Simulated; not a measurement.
**Point defect: F interstitial in WO3**

Theory: DFT PBE, scalar-relativistic, plane waves, PAW. Settings: 420 eV cutoff, 2×2×2 k-mesh, Gaussian smearing of 0.01 eV, collinear spin.

Host crystal, relaxed:

```
W O
1.0
     5.34308    0.00000    0.00000
     0.00000    5.34308    0.00000
     0.00000    0.00000    4.01369
W O
2 6
Direct
  0.50000 0.00000 0.93145
  0.00000 0.50000 0.06855
  0.50000 0.00000 0.49499
  0.00000 0.50000 0.50501
  0.25000 0.25000 0.00000
  0.25000 0.75000 0.00000
  0.75000 0.75000 0.00000
  0.75000 0.25000 0.00000
```

Supercell of 32 atoms, rows in host cell vectors: 0 0 2; 1 1 1; -1 1 1. Atoms relax at the host's cell from a start displaced at random by 0.06 Å near the defect, so other minima may exist. The cell is small, so energies carry finite-size errors of tenths of an eV. The host's Kohn–Sham gap is 0.62 eV. Atoms are taken from and returned to the elements' standard states.

Spin-orbit coupling is left out, which matters for the bands and energies of heavy elements.

Defect: F interstitial set at (0.000, 0.000, 0.500) of the host cell. Before relaxation its nearest neighbours are 4 O at 2.67 Å.

```tsv
charge	E_f at the valence band top (eV)	moment (μB)	largest move (Å)	atoms near the site
0	0.90	1.00	0.12	1 O at 2.53 Å, 1 O at 2.71 Å, 1 O at 2.73 Å
```

Cost: 5 of the runs behind this took 3.5 s to 11 min of wall time each (median 4.5 s), on 1 to 4 threads of Intel Xeon Platinum 8488C (Sapphire Rapids), where recorded. Among them: PBE single point (32 atoms), 4.5 s on 4 threads; PBE relaxation (33 atoms), 11 min on 4 threads. Each time covers all that its run computed. Some machines were shared, and the program was a development build.
